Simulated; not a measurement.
Runs of the program on TiAs. The structure is hexagonal, space group P6_3/mmc (No. 194). Conventional cell: a = 3.650 Å, b = 3.650 Å, c = 12.300 Å, α = 90.00°, β = 90.00°, γ = 120.00°. As (site symmetry -6m2) has 6 Ti at 2.61 Å as nearest neighbours. As (site symmetry -3m) is surrounded by 6 Ti at 2.61 Å. Ti (site symmetry 3m) is surrounded by 6 As at 2.61 Å.

```csv
level,U,hubbard projectors,double counting,gap on the mesh (eV),pressure (GPa),largest force (eV/Å)
PBEsol+U,Ti d U = 1 eV,ortho-atomic (the default),fll (the default),none,-5.0,0.83
PBEsol+U,Ti d U = 5 eV,ortho-atomic (the default),fll (the default),none,1.6,0.40
PBEsol+U,Ti d U = 2 eV,ortho-atomic (the default),fll (the default),none,-4.1,(a)
PBEsol+U,Ti d U = 4 eV,ortho-atomic (the default),fll (the default),none,-1.1,0.12
PBEsol+U,Ti d U = 6 eV,ortho-atomic (the default),fll (the default),none,4.2,0.65
PBEsol,-,-,-,none,-5.9,(b)
PBEsol+U,Ti d U = 3 eV,ortho-atomic (the default),fll (the default),none,-2.9,0.56
PBEsol+U,Ti d U = 8 eV,ortho-atomic (the default),fll (the default),none,10.9,0.61
```

Alike in all rows: task band structure; potentials or basis built-in PAW; no spin polarisation; cell as given; k mesh 8 × 8 × 3; cutoff (eV) 420; smearing fermi-dirac 0.05 eV.

Task: Fill in the values left out.

Result: (a) 0.74; (b) 0.89.

Caveats: the PAW data sets come from PBE, with cores solved anew for the run's functional, which leaves a small shift of forces and pressure; U without spin polarisation on a metal has little footing (some runs); the U is typed as a test and isn't derived for this compound (some runs).

A k mesh can miss the band edges, and the runs leave out spin-orbit coupling on As.

A gap of «none» marks a metal or a gap under the smearing width.

Wall-clock times with 8 atoms in the input: PBEsol+U band structure (7 runs), 10 to 15 s each; PBEsol band structure, 12 s. They ran on 4 threads of Arm Neoverse V2. Launch command: `dft run input.yaml --threads 4 --pin off --max-ram 11264MiB --backend cpu --events-out ev --progress --plain --runs-dir out`. Each time covers all that its run computed. The hosts were shared with other jobs. The program was a development build.
